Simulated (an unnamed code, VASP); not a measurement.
**HgS: VASP beside the unnamed code**

```
CELL_PARAMETERS angstrom
0.00000 2.75629 3.30755
2.75629 0.00000 3.30755
2.75629 2.75629 0.00000
ATOMIC_POSITIONS crystal
Hg 0.00000 0.00000 0.00000
S 0.75000 0.75000 0.75000
```

Alike in both runs: task single point; functional PBEsol; k mesh 16 × 16 × 16; occupations gaussian, width 0.15 eV; no spin polarisation.

```csv
,VASP,unnamed code
version,VASP 6.6.1,unnamed code
potentials or method,"VASP PAW PBE potentials, release 64 (Hg, S)","scalar-relativistic, plane waves, PAW"
plane-wave cutoff (eV),520,420
valence electrons in the cell,18,26
```

The unnamed code gave:

| Quantity | Value |
| --- | --- |
| gap on the k mesh at the Fermi level (eV) | none |
| pressure (GPa) | -0.4 |
| largest component of the traceless stress (GPa) | 2.82 |

**Question.** What did VASP give for the same quantities?

**Answer.** gap on the k mesh at the Fermi level (eV): none; pressure (GPa): 0.0; largest component of the traceless stress (GPa): 2.77.

A gap of «none» marks a metal or a gap that the smearing closes. The functional is the same, so the differences come from potentials, cutoffs and numerics. The two sets of potentials don't hold the same shells in valence.

Caveats: the PAW data sets were made with another functional, which shifts forces and pressure a little (VASP). Spin-orbit coupling is left out, which matters for the levels of Hg.

Cost of the runs:

- unnamed code: 18 s of wall time on 1 thread (processor not recorded), started by `dft run input.yaml --threads 1 --pin off --max-ram 1228MiB --backend cpu --events-out ev --progress --plain --runs-dir out`.

Each run was timed once on a host shared with other jobs, which can slow it. A run may also have computed things that aren't shown. The unnamed code was a development build.
